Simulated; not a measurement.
# Calculated gradients around a point defect for GeS with oxygen replacing S

Defect: oxygen replacing S, neutral cell, 48 atoms; a supercell of GeS (space group Pnma) built from a computed structure from the Materials Project (it need not be an observed phase), with all atoms left at the host's positions.

```cif
data_Ge24S23O
_symmetry_space_group_name_H-M 'Pm'
_symmetry_Int_Tables_number 6
_cell_length_a 9.0463
_cell_length_b 10.8094
_cell_length_c 10.7808
_cell_angle_alpha 90.000
_cell_angle_beta 90.000
_cell_angle_gamma 90.000
loop_
_atom_site_label
_atom_site_type_symbol
_atom_site_symmetry_multiplicity
_atom_site_Wyckoff_symbol
_atom_site_fract_x
_atom_site_fract_y
_atom_site_fract_z
Ge1 Ge 1 b 0.1834 0.5000 0.8722
Ge2 Ge 1 b 0.6834 0.5000 0.8722
Ge3 Ge 2 c 0.1834 0.1667 0.8722
Ge4 Ge 2 c 0.6834 0.1667 0.8722
Ge7 Ge 2 c 0.3166 0.3333 0.1278
Ge8 Ge 2 c 0.8166 0.3333 0.1278
Ge9 Ge 1 a 0.3166 0.0000 0.1278
Ge10 Ge 1 a 0.8166 0.0000 0.1278
Ge13 Ge 2 c 0.4334 0.3333 0.6278
Ge14 Ge 2 c 0.9334 0.3333 0.6278
Ge15 Ge 1 a 0.4334 0.0000 0.6278
Ge16 Ge 1 a 0.9334 0.0000 0.6278
Ge19 Ge 1 b 0.0666 0.5000 0.3722
Ge20 Ge 1 b 0.5666 0.5000 0.3722
Ge21 Ge 2 c 0.0666 0.1667 0.3722
Ge22 Ge 2 c 0.5666 0.1667 0.3722
O O 1 b 0.2574 0.5000 0.6548
S26 S 1 b 0.7574 0.5000 0.6548
S27 S 2 c 0.2574 0.1667 0.6548
S28 S 2 c 0.7574 0.1667 0.6548
S31 S 2 c 0.2426 0.3333 0.3452
S32 S 2 c 0.7426 0.3333 0.3452
S33 S 1 a 0.2426 0.0000 0.3452
S34 S 1 a 0.7426 0.0000 0.3452
S37 S 2 c 0.0074 0.3333 0.8452
S38 S 2 c 0.5074 0.3333 0.8452
S39 S 1 a 0.0074 0.0000 0.8452
S40 S 1 a 0.5074 0.0000 0.8452
S43 S 1 b 0.4926 0.5000 0.1548
S44 S 1 b 0.9926 0.5000 0.1548
S45 S 2 c 0.4926 0.1667 0.1548
S46 S 2 c 0.9926 0.1667 0.1548
```

One atom of each set is listed; the run and its k-mesh use a cell of 48 atoms with edges of 10.78, 10.81, 9.05 Å.

Computed with an electronic-structure code: DFT, PBE, plane waves and PAW, scalar-relativistic, 420 eV cutoff, Γ-centred 2×2×2 k-points, Fermi–Dirac smearing 0.01 eV.

Conventions: |V_zz| ≥ |V_yy| ≥ |V_xx|, η = (V_xx − V_yy)/V_zz, C_Q = eQV_zz/h.

Moments used: Q(17O) = -25.58 mb; Q(73Ge) = -196.0 mb; Q(33S) = -69.40 mb.

The last gradient column comes from a run on the pure host: its own cell of 8 atoms at the same lattice, PBE, 3×9×7 k-points, atoms as given. Small differences can come from the two k-meshes. The host run has forces up to 0.3 eV/Å, so its positions are off equilibrium and its gradients hang on them.

(1) What gradients do the nuclei at and around the defect feel?

Results:

(1) The run is not spin-polarised.

```tsv
site	atoms alike	distance (Å)	to the next image (Å)	V_zz (10²¹ V/m²)	η	C_Q (MHz)	V_zz (η) in the pure host
O	1	0.00	9.05	-4.27	0.07	2.64	S -6.51 (0.09)
Ge13	2	2.42	7.67	-9.27	0.84	43.9	-8.23 (0.25)
Ge1	1	2.44	8.46	9.14	0.90	-43.3	-8.23 (0.25)
Ge14	2	3.45	6.38	-8.18	0.28	38.7	-8.23 (0.25)
Ge19	1	3.50	7.92	-8.21	0.29	38.9	-8.23 (0.25)
S37	2	3.55	7.31	-6.29	0.15	10.6	-6.51 (0.09)
S34	1	7.72	7.72	-6.62	0.09	11.1	-6.51 (0.09)
Ge10	1	8.43	8.43	-8.23	0.28	39.0	-8.23 (0.25)
```

The nearest sites are listed, then the nearest (where missing) and the farthest of each element: 8 of 32 sites, with |V_zz| up to 8.45 on the others.

Against the pure host, among the host's own atoms, the gradient tensor moves most on Ge13 at 2.42 Å, by 7.25 along its most changed direction (V_zz from -8.23 to -9.27); on Ge10, the farthest listed (8.43 Å), it moves by 0.22. On Ge1 the largest value lies along another axis than in the host, so the two V_zz can't be compared directly.

The impurity has 3 Ge at 2.42–2.44 Å.

The defect repeats with the cell of 48 atoms, so it feels its images. S34 and Ge10 lie about as near to a second image as to the first, so V_zz and η there (zeros too) aren't those beside a lone defect. At the host's positions O stands 2.42 Å from its nearest Ge, well beyond a usual O–Ge bond, so it would move far on relaxing. The neighbours have not yet relaxed around the defect (largest force 2.0 eV/Å), and relaxing can change the values around it severalfold. Where η is near 1 the sign of V_zz means little.

Run times: of two timed runs behind this (inputs of 8 to 48 atoms), the shorter needed 58 s of wall time and the longer 77 s, on 1 to 4 threads of Arm Neoverse N1 or Arm Neoverse V2. Launch command of the longer: `dft run input.yaml --threads 4 --pin off --max-ram 8192MiB --backend cpu --events-out ev --progress --plain --runs-dir out`. The machines were shared, and the program was a development build.
